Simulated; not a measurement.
**CdIn2Se4: In-113 NMR of the central transition**

Cell: a computed structure from the Materials Project (it need not be an observed phase), atoms as given.

```cif
data_CdIn2Se4
_symmetry_space_group_name_H-M 'Fd-3m:1'
_symmetry_Int_Tables_number 227
_cell_length_a 11.5765
_cell_length_b 11.5765
_cell_length_c 11.5765
_cell_angle_alpha 90.000
_cell_angle_beta 90.000
_cell_angle_gamma 90.000
loop_
_atom_site_label
_atom_site_type_symbol
_atom_site_symmetry_multiplicity
_atom_site_Wyckoff_symbol
_atom_site_fract_x
_atom_site_fract_y
_atom_site_fract_z
Cd Cd 8 a 0.5000 0.5000 0.0000
In In 16 d 0.1250 0.3750 0.8750
Se Se 32 e 0.3655 0.3655 0.8655
```

One atom of each set is listed; the run and its k-mesh use a cell of 14 atoms with edges of 8.19, 8.19, 8.19 Å.

All values are calculated (DFT, r2SCAN, plane waves and PAW, scalar-relativistic, 500 eV cutoff, Γ-centred 5×5×5 k-points, Fermi–Dirac smearing 0.05 eV), not measured.

In-113 has I = 9/2 and Q = 761.0 mb (Pyykkö 2018); at 23.5 T its Larmor frequency is ν₀ = 220.1 MHz (from the bare nuclear moment; shielding lowers the observed one by a per cent or two). Only the quadrupole interaction is simulated: positions count from each site's isotropic chemical shift, and J coupling is left out, as are shift anisotropy and dipolar coupling, which fast spinning averages.

Simulated pattern of one In site (fast magic-angle spinning, Gaussian broadening 0.3 kHz):

offset (kHz), height and a bar:
```
   -11.03          0 
   -10.59          4 #
   -10.16          6 ##
    -9.72          6 ##
    -9.29          6 ##
    -8.85          6 ##
    -8.42          7 ##
    -7.98          7 ##
    -7.55          7 ##
    -7.11          9 ###
    -6.68         79 ########################
    -6.24         74 ######################
    -5.81         53 ################
    -5.37         47 ##############
    -4.94         44 #############
    -4.50         43 #############
    -4.07         43 #############
    -3.63         45 #############
    -3.20         47 ##############
    -2.76         53 ################
    -2.33         64 ###################
    -1.89        100 ##############################
    -1.46         85 ##########################
    -1.02          1
```

(1) Which |C_Q| and η does the pattern imply?

Results:

(1) The pattern spans 9.14 kHz before broadening and its centre of gravity is at -4.26 kHz, which fixes P_Q; the places of the horns and steps fix η. That gives P_Q = 26.0 MHz, |C_Q| = 26.0 MHz and η = 0.00. The sign of C_Q can't be read from the pattern.

An axis of threefold or higher order runs through In, so V_zz lies along it and η is zero.

Without spin–orbit coupling (the program notes it for In) the gradients can shift by some per cent, and by up to a factor of two, as the program warns.

Cost: the run behind this (14 atoms in its input) took 82 s on one thread of Arm Neoverse V2. The command was `dft run input.yaml --threads 1 --pin off --max-ram 2560MiB --backend cpu --events-out ev --progress --plain --runs-dir out`. The host was shared, so the time is rough. The program was a development build.
